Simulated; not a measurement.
BaCuSF (P4/nmm) from a database of computed structures at its r2SCAN geometry, run in a plane-wave code at 4 levels of theory. Calculated for a static, non-magnetic cell.

The PBE+SOC input:
```yaml
crystal:
  lattice:
    - [4.0921891525, 0.0, 0.0]
    - [0.0, 4.0921891525, 0.0]
    - [0.0, 0.0, 9.0702732454]
  atoms:
    - { symbol: Ba, position: [0.0, 0.5, 0.8209261723] }
    - { symbol: Ba, position: [0.5, 0.0, 0.1790738277] }
    - { symbol: Cu, position: [0.5, 0.5, 0.5] }
    - { symbol: Cu, position: [0.0, 0.0, 0.5] }
    - { symbol: S, position: [0.0, 0.5, 0.3567271319] }
    - { symbol: S, position: [0.5, 0.0, 0.6432728681] }
    - { symbol: F, position: [0.5, 0.5, 0.0] }
    - { symbol: F, position: [0.0, 0.0, 0.0] }
kpoints:
  mp_grid: { grid: [6, 6, 4] }
  band_path:
    path:
      - [0.0, 0.0, 0.0]
      - [0.0, 0.5, 0.0]
      - [0.5, 0.5, 0.0]
      - [0.0, 0.0, 0.5]
      - [0.0, 0.5, 0.5]
      - [0.5, 0.5, 0.5]
    npoints: 1
hamiltonian:
  xc: pbe
scf:
  occupations: { method: fixed }
  n_extra_bands: 12
magnetization:
  noncollinear: true
  spin_orbit: true
output:
  forces: true
  stress: true
  eigenvalues: true
```

Main results, then, where recorded, the levels near the gap in eV from the Fermi energy (columns number the bands from 0), one row a point of the path (Γ, X, M, Z, R, A):
```
Crystal: 8 atoms, lattice volume = 151.891 Å³
Symmetry: 16 space group operations + 16 with time reversal
Magnetic group: BNS 129.412 (UNI 1072)
```
```
Basis set: ecut = 420 eV, 2959 PW (Γ)
k-points: 30 of 144
SCF converged after 14 iterations
Free energy (F): -28591.431582 eV
Fermi energy:    9.855043 eV
--- Forces (eV/Å), atoms counted from 1 ---
  atom   1  Ba      0.00000      0.00000    -0.10308
  atom   2  Ba      0.00000      0.00000      0.10308
  atom   3  Cu      0.00000      0.00000      0.00000
  atom   4  Cu      0.00000      0.00000      0.00000
  atom   5  S       0.00000      0.00000    -0.12631
  atom   6  S       0.00000      0.00000      0.12631
  atom   7  F       0.00000      0.00000      0.00000
  atom   8  F       0.00000      0.00000      0.00000
--- Stress (GPa, compression-positive) ---
        1.366087       0.000000       0.000000
        0.000000       1.366087       0.000000
        0.000000       0.000000       1.229255
  P = ⅓ Tr σ = 1.3205 GPa (13.205 kbar)
```
```tsv
band_76	band_77	band_78	band_79	band_80	band_81	band_82	band_83	band_84	band_85	band_86	band_87	band_88	band_89
-1.212	-1.212	-0.497	-0.497	-0.023	-0.023	0.000	0.000	1.573	1.573	1.808	1.808	2.362	2.362
-0.681	-0.681	-0.681	-0.681	-0.555	-0.555	-0.555	-0.555	2.275	2.275	2.275	2.275	3.236	3.236
-1.578	-1.578	-1.578	-1.578	-1.085	-1.085	-1.085	-1.085	3.105	3.105	3.105	3.105	4.478	4.478
-1.214	-1.214	-0.553	-0.553	-0.030	-0.030	-0.007	-0.007	1.810	1.810	1.897	1.897	2.357	2.357
-0.662	-0.662	-0.662	-0.662	-0.539	-0.539	-0.539	-0.539	2.433	2.433	2.433	2.433	3.156	3.156
-1.597	-1.597	-1.597	-1.597	-1.084	-1.084	-1.084	-1.084	3.250	3.250	3.250	3.250	4.544	4.544
```

With PBE+SOC the gap is 1.57 eV and direct, at Γ.

**Question.** Another run on the same cell gave
```
Basis set: ecut = 500 eV, 3889 PW (Γ)
k-points: 30 of 144
SCF converged after 9 iterations
Free energy (F): -28634.998505 eV
Fermi energy:    9.720335 eV
--- Forces (eV/Å), atoms counted from 1 ---
  atom   1  Ba      0.00000      0.00000      0.00033
  atom   2  Ba      0.00000      0.00000    -0.00033
  atom   3  Cu      0.00000      0.00000      0.00000
  atom   4  Cu      0.00000      0.00000      0.00000
  atom   5  S       0.00000      0.00000      0.00000
  atom   6  S       0.00000      0.00000     0.00000
  atom   7  F       0.00000      0.00000      0.00000
  atom   8  F       0.00000      0.00000      0.00000
--- Stress (GPa, compression-positive) ---
        0.002118       0.000000       0.000000
        0.000000       0.002118       0.000000
        0.000000       0.000000       0.001048
  P = ⅓ Tr σ = 0.0018 GPa (0.018 kbar)
```
```tsv
band_38	band_39	band_40	band_41	band_42	band_43	band_44
-1.185	-0.473	0.000	0.000	1.857	2.308	2.659
-0.611	-0.611	-0.591	-0.591	2.648	2.648	3.533
-1.557	-1.557	-1.083	-1.083	3.437	3.437	4.884
-1.185	-0.515	-0.007	-0.007	2.107	2.188	2.851
-0.589	-0.589	-0.582	-0.582	2.812	2.812	3.477
-1.574	-1.574	-1.082	-1.082	3.626	3.626	4.958
```
Which level of theory gave it?

**Answer.** It is r2SCAN, on 6×6×4; the blocks that differ from the first input, but for the band path:
```yaml
hamiltonian:
  xc: r2scan
scf:
  occupations: { method: fixed }
  n_extra_bands: 6
```
(magnetization left out)
The r2SCAN gap is direct at Γ: 1.86 eV. The mean stress is close to zero (0.00 GPa).

HSE06. Against the first input these blocks differ (the band path and keys that only write files left aside):
```yaml
kpoints:
  mp_grid: { grid: [4, 4, 2] }
hamiltonian:
  xc: hse06
scf:
  occupations: { method: fixed }
  n_extra_bands: 6
```
(magnetization left out)

```
Basis set: ecut = 420 eV, 2959 PW (Γ)
k-points: 12 of 32
Exchange kernel: α = 0.2500, screened, ω = 0.2079 Å⁻¹, Wigner–Seitz truncation, v(0) = 1038.7178 eV·Å³, q-mesh 4×4×2
hybrid outer 1: dexx = +4.763e-2 eV, tail = 1.83e-4 eV
hybrid outer 2: dexx = +1.940e-6 eV, tail = 1.28e-7 eV, Δε = 7.29e-3 eV, ΔF = 1.36e-3 eV/Å
hybrid outer 3: dexx = +2.419e-9 eV, tail = 1.76e-9 eV, Δε = 1.56e-4 eV, ΔF = 1.51e-4 eV/Å
hybrid SCF converged: 3 outer / 17 inner (+4 warm-up)
Free energy (F): -28590.415065 eV
Fermi energy:    9.019948 eV
--- Forces (eV/Å), atoms counted from 1 ---
  atom   1  Ba      0.00000      0.00000      0.01005
  atom   2  Ba      0.00000      0.00000    -0.01005
  atom   3  Cu      0.00000      0.00000      0.00000
  atom   4  Cu      0.00000      0.00000      0.00000
  atom   5  S       0.00000      0.00000    -0.23288
  atom   6  S       0.00000      0.00000      0.23288
  atom   7  F       0.00000      0.00000      0.00000
  atom   8  F       0.00000      0.00000      0.00000
--- Stress (GPa, compression-positive) ---
        1.027741       0.000000       0.000000
        0.000000       1.027741       0.000000
        0.000000       0.000000       0.626867
  P = ⅓ Tr σ = 0.8941 GPa (8.941 kbar)
```
```tsv
band_38	band_39	band_40	band_41	band_42	band_43	band_44
-1.832	-0.432	0.000	0.000	2.767	3.133	3.527
-0.750	-0.750	-0.748	-0.748	3.577	3.577	4.443
-1.978	-1.978	-1.603	-1.603	4.292	4.292	5.942
-1.832	-0.510	-0.008	-0.008	2.951	3.157	3.726
-0.740	-0.740	-0.727	-0.727	3.758	3.758	4.361
-2.005	-2.005	-1.600	-1.600	4.466	4.466	6.041
```

HSE06 gives a direct gap of 2.77 eV at Γ. The mean pressure at these positions is +0.9 GPa, compression counted positive. (The program warns that its thresholds are loose for a hybrid's stress.)

**Question.** Another run on the same cell gave
```
Basis set: ecut = 420 eV, 2959 PW (Γ)
k-points: 12 of 32
hybrid outer 1: dexx = +6.755e-2 eV, tail = 2.54e-4 eV
hybrid outer 2: dexx = +4.323e-6 eV, tail = 1.79e-7 eV, Δε = 5.22e-3 eV, ΔF = 9.41e-3 eV/Å
hybrid outer 3: dexx = +3.149e-9 eV, tail = 5.03e-9 eV, Δε = 2.70e-4 eV, ΔF = 1.02e-4 eV/Å
hybrid SCF converged: 3 outer / 17 inner (+4 warm-up)
Free energy (F): -28589.179612 eV
Fermi energy:    8.650711 eV
--- Forces (eV/Å), atoms counted from 1 ---
  atom   1  Ba      0.00000      0.00000      0.00801
  atom   2  Ba      0.00000      0.00000    -0.00801
  atom   3  Cu      0.00000      0.00000      0.00000
  atom   4  Cu      0.00000      0.00000      0.00000
  atom   5  S       0.00000      0.00000    -0.23426
  atom   6  S       0.00000      0.00000      0.23426
  atom   7  F       0.00000      0.00000      0.00000
  atom   8  F       0.00000      0.00000      0.00000
--- Stress (GPa, compression-positive) ---
        0.930604       0.000000       0.000000
        0.000000       0.930604       0.000000
        0.000000       0.000000       0.513407
  P = ⅓ Tr σ = 0.7915 GPa (7.915 kbar)
```
```tsv
band_38	band_39	band_40	band_41	band_42	band_43	band_44
-1.868	-0.444	0.000	0.000	3.486	3.835	4.239
-0.762	-0.762	-0.762	-0.762	4.298	4.298	5.165
-2.012	-2.012	-1.638	-1.638	5.016	5.016	6.680
-1.868	-0.525	-0.008	-0.008	3.657	3.881	4.444
-0.752	-0.752	-0.741	-0.741	4.482	4.482	5.081
-2.040	-2.040	-1.636	-1.636	5.189	5.189	6.781
```
Which level of theory gave it?

**Answer.** It is PBE0, judged by the exchange loop and the size of the gap (a near hybrid could fit too), on 4×4×2; the blocks that differ from the first input, but for the band path:
```yaml
kpoints:
  mp_grid: { grid: [4, 4, 2] }
hamiltonian:
  xc: pbe0
scf:
  occupations: { method: fixed }
  n_extra_bands: 6
```
(magnetization left out)
With PBE0 the gap is 3.49 eV and direct, at Γ. With the atoms held, the mean pressure is +0.8 GPa (compression positive). The stress of a hybrid is loosely converged here.

Small level splittings and stresses of the hybrids carry the error of their coarser meshes.

Totals of different functionals, or with and without spin-orbit coupling, can't be compared.

Only the levels marked +SOC include spin-orbit coupling.

Run times: 7 timed runs behind this (inputs of 8 atoms) took 7.8 to 79 s of wall time each (median 28 s), on 4 threads of Intel Xeon Platinum 8559C (Emerald Rapids). Among them: PBE band structure, 7.8 s; r2SCAN single point, 9.2 s; PBE relaxation, 22 s; r2SCAN relaxation, 47 s; PBE0 single point, 71 s; HSE06 single point, 79 s. Launch command: `dft run input.yaml --threads 4 --pin off --max-ram 5529MiB --backend cpu --events-out ev --progress --plain --runs-dir out`. This isn't a like-for-like benchmark. The hosts were shared with other jobs. The program was a development build.
